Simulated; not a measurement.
Debugging a charge-density difference against the sublattices of ZnGeP2, space group P-4m2 (unnamed code through its Python package).

Script `drho.py`:
```python
# -*- coding: utf-8 -*-
"""Density difference of ZnGeP2 against its sublattices."""

import dft as az
import numpy as np

vectors0 = np.array([
    [3.846949, 0.0, 0.0],
    [0.0, 3.846949, 0.0],
    [0.0, 0.0, 5.515971],
])
sites = [
    ("Zn", [0.0, 0.0, 0.0]),
    ("Ge", [0.5, 0.5, 0.5]),
    ("P", [0.0, 0.5, 0.24621]),
    ("P", [0.5, 0.0, 0.75379]),
]


def on_lattice(cell):
    crystal = az.Crystal(lattice=az.Lattice.of(cell))
    for symbol, position in sites:
        crystal = crystal.atom(symbol, position)
    return crystal

# same cell, cutoff and mesh for the crystal and its parts
def solve(crystal):
    return (
        crystal.calculation()
        .functional("PBEsol")
        .occupations("fermi_dirac")
        .basis(460, grid_basis="typed")
        .kpoints(6, 6, 4)
        .density
        .run(threads=1)
    )


whole = solve(on_lattice(vectors0))
difference = whole.density().channels[0].density_e_per_ang3.copy()
binding = whole.report["free_energy_ev"]
for element in ["Zn", "Ge", "P"]:
    part = az.Crystal(lattice=az.Lattice.of(vectors0))
    for symbol, position in sites:
        if symbol == element:
            part = part.atom(symbol, position)
    alone = solve(part)
    difference -= alone.density().channels[0].density_e_per_ang3
    binding -= alone.report["free_energy_ev"]
    print(f"{element} sublattice: {alone.report['n_electrons']:g} electrons, {alone.report['n_iterations']} iterations")

voxel = abs(np.linalg.det(vectors0)) / difference.size
print(f"energy of the crystal less its unpolarised sublattices: {binding / len(sites):.4f} eV/atom")
print(f"net charge of the difference {difference.sum() * voxel:.5f} e, charge rearranged {0.5 * np.abs(difference).sum() * voxel:.3f} e")
print(f"extremes {difference.min():.4f} and {difference.max():.4f} e/A^3")
for (symbol, position) in sites:
    index = tuple(int(round(p * n)) % n for p, n in zip(position, difference.shape))
    print(f"  change of the pseudo-density at the grid point nearest {symbol}: {difference[index]:+.4f} e/A^3")
profile = difference.mean(axis=(0, 1))
print("planar mean along the third vector:", np.round(profile[:: max(len(profile) // 12, 1)], 4))
```

```console
$ python drho.py
Traceback (most recent call last):
  File "drho.py", line 39, in <module>
    whole = solve(on_lattice(vectors0))
  File "drho.py", line 35, in solve
    .run(threads=1)
     ^^^
AttributeError: 'KeyStep' object has no attribute 'run'
```

Find the fault and give the corrected script.

The fault: a method is named but not called. The correction:

```diff
--- before
+++ after
@@ -33,3 +33,3 @@
         .kpoints(6, 6, 4)
-        .density
+        .density()
         .run(threads=1)
```

After the fix:

Running `python drho.py` prints:
```text
Zn sublattice: 12 electrons, 7 iterations
Ge sublattice: 14 electrons, 7 iterations
P sublattice: 10 electrons, 7 iterations
energy of the crystal less its unpolarised sublattices: -2.9295 eV/atom
net charge of the difference 0.00000 e, charge rearranged 1.145 e
extremes -0.1636 and 0.3214 e/A^3
  change of the pseudo-density at the grid point nearest Zn: -0.1636 e/A^3
  change of the pseudo-density at the grid point nearest Ge: +0.3214 e/A^3
  change of the pseudo-density at the grid point nearest P: -0.0250 e/A^3
  change of the pseudo-density at the grid point nearest P: -0.0250 e/A^3
planar mean along the third vector: [-0.0181 -0.0071  0.0082  0.0095  0.0107  0.0051 -0.0146 -0.0171 -0.0015
  0.0108  0.0094  0.0099 -0.0011 -0.0165]
```

Caveats:
- Densities and potentials on the grid are those of the valence electrons, and inside the cores they hang on the potentials used.
- The structure comes from a database of computed cells and needn't be a stable or known phase.
- Charge moved counts every rearrangement, bonding and polarisation too, and is no transfer between atoms; the bare sublattices are artificial references. Values near the nuclei depend on the potentials.
- It ran for 8.7 s on 1 thread of Arm Neoverse V2, on a shared host, peak memory 0.4 GiB.
